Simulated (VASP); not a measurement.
Crystal: As2O3.

```xyz
20
Lattice="0.0000 5.5300 5.5300 5.5300 0.0000 5.5300 5.5300 5.5300 0.0000" Properties=species:S:1:pos:R:3 pbc="T T T"
As    9.9037    9.9037    9.9037
As    3.9213    7.1387    7.1387
As    6.6863    6.6863    9.9037
As    7.1387    3.9213    7.1387
As    9.9037    6.6863    6.6863
As    3.9213    3.9213    3.9213
As    6.6863    9.9037    6.6863
As    7.1387    7.1387    3.9213
O     1.9682    5.5300    5.5300
O     2.7650    4.7332    2.7650
O     9.0918    5.5300    5.5300
O     2.7650    0.7968    2.7650
O     5.5300    1.9682    5.5300
O     2.7650    2.7650    4.7332
O     5.5300    9.0918    5.5300
O     2.7650    2.7650    0.7968
O     0.7968    2.7650    2.7650
O     5.5300    5.5300    1.9682
O     4.7332    2.7650    2.7650
O     5.5300    5.5300    9.0918
```

The cell comes from a database or a generator and needn't be the stable form of this composition.

Base run:

```yaml
Program: VASP 6.6.1
Functional: r2SCAN
Potentials_or_basis: VASP PAW PBE potentials, release 64 (As, O)
Cutoff: 520 eV
k_mesh: 3 × 3 × 3
Occupations: fermi-dirac, width 0.02 eV
Spin: no spin polarisation
```

Its results: band gap on the k mesh 4.54 eV, indirect (least direct gap 4.61 eV); pressure -2.7 GPa; largest force 0.508 eV/Å.

Question: The run is repeated on the same cell with these changes: functional from r2SCAN to PBE; further incar settings from LREAL = Auto; ALGO = Normal; EDIFF = 1e-08; NBANDS = 72 to LREAL = Auto; ALGO = Fast; EDIFF = 1e-06; NBANDS = 72. What comes out?

Answer: Band gap on the k mesh 4.13 eV, indirect (least direct gap 4.21 eV); pressure 2.5 GPa; largest force 0.295 eV/Å.

Caveats: an odd mesh through Γ misses points on the zone boundary, where band edges often lie; the PAW data sets were made with another functional, which shifts forces and pressure a little (some runs).

Timing: of two timed runs behind this (inputs of 20 atoms), the shorter took 3.5 min of wall time and the longer 13 min, on one MPI rank of Intel Xeon Platinum 8259CL (Skylake/Cascade Lake). Among them: PBE single point, 3.5 min. Launch command: `mpirun -np 1 vasp_std > vasp.out`. The hosts were shared, so the times are rough.
